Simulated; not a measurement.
**How much do the gradients of Cu2O with fluorine replacing O depend on the method?**

Cell: a supercell of Cu2O (cuprite type, Pn-3m) built from a structure deposited in the COD, with the ions relaxed around the defect (PBE).

Space group I-43m (No. 217); a = 8.5200 Å.

| site | Wyckoff | site symmetry | x | y | z |
| --- | --- | --- | --- | --- | --- |
| Cu1 | 8c | .3m | 0.1339 | 0.1339 | 0.1339 |
| Cu2 | 24g | ..m | 0.1156 | 0.1156 | 0.6385 |
| F | 2a | -43m | 0.0000 | 0.0000 | 0.0000 |
| O18 | 6b | -42.m | 0.0000 | 0.0000 | 0.5000 |
| O21 | 8c | .3m | 0.2595 | 0.2595 | 0.2595 |

One atom of each set is listed; the run and its k-mesh use a cell of 24 atoms with edges of 7.38, 7.38, 7.38 Å.

First run. Computed with an electronic-structure code: DFT, PBE, plane waves and PAW, scalar-relativistic, collinear spin, 420 eV cutoff, Γ-centred 3×3×3 k-points, Fermi–Dirac smearing 0.01 eV. Start moments as typed (μB): 1 on each F, none on the rest.

| site | V_zz (10²¹ V/m²) | η |
| --- | --- | --- |
| Cu1 | -3.71 | 0.00 |
| Cu2 | -5.92 | 0.03 |
| F | 0.00 | – |
| O18 | 3.27 | 0.00 |
| O21 | 0.97 | 0.00 |

Second run. The same atoms and settings, except that the functional is r2SCAN and the cutoff is 500 eV.

Q: What does the second run give?

A: 

```tsv
site	V_zz	η	change of V_zz
Cu1	-5.60	0.00	-1.89
Cu2	-8.40	0.01	-2.48
F	0.00	–	0.00
O18	3.23	0.00	-0.04
O21	0.97	0.00	0.00
```

The largest change of V_zz is on Cu2, from -5.92 to -8.40. In per cent, |V_zz| changes by +42 to +51 on Cu, -1 on O (all sites that start above 2).

The defect repeats with the cell of 24 atoms, so it feels its images: sites between two images don't show the values beside a lone defect, and zeros or small values of η there can come from the images' arrangement. Cu carries a gradient in the pure host already, so the values there aren't the defect's effect alone. The relaxation keeps the site symmetry -43m of the start, so the impurity can't leave its site; a distortion that would localise the partly filled state isn't explored. The defect cell has no gap above 0.1 eV on its mesh, so the values can hang on the smearing and the k-mesh. Semilocal functionals underestimate gradients at Cu(I) with two or three neighbours, in Cu₂O by a fifth to nearly a half. The start moments die out, and the run ends without spin.
For the first run: The cell keeps the host's lattice, where the PBE pressure is 7 GPa.
For the second run: The program didn't check the stability of this electronic state in full, so a lower one may lie near.

Of two timed runs behind this (inputs of 24 atoms), the shorter needed 49 s of wall time and the longer 2.2 min, on 4 threads of Arm Neoverse V2 or Intel Xeon Platinum 8488C (Sapphire Rapids). Launch command: `dft run input.yaml --threads 4 --pin off --max-ram 8192MiB --backend cpu --events-out ev --progress --plain --runs-dir out`. The machines were shared with other jobs. The program was a development build.
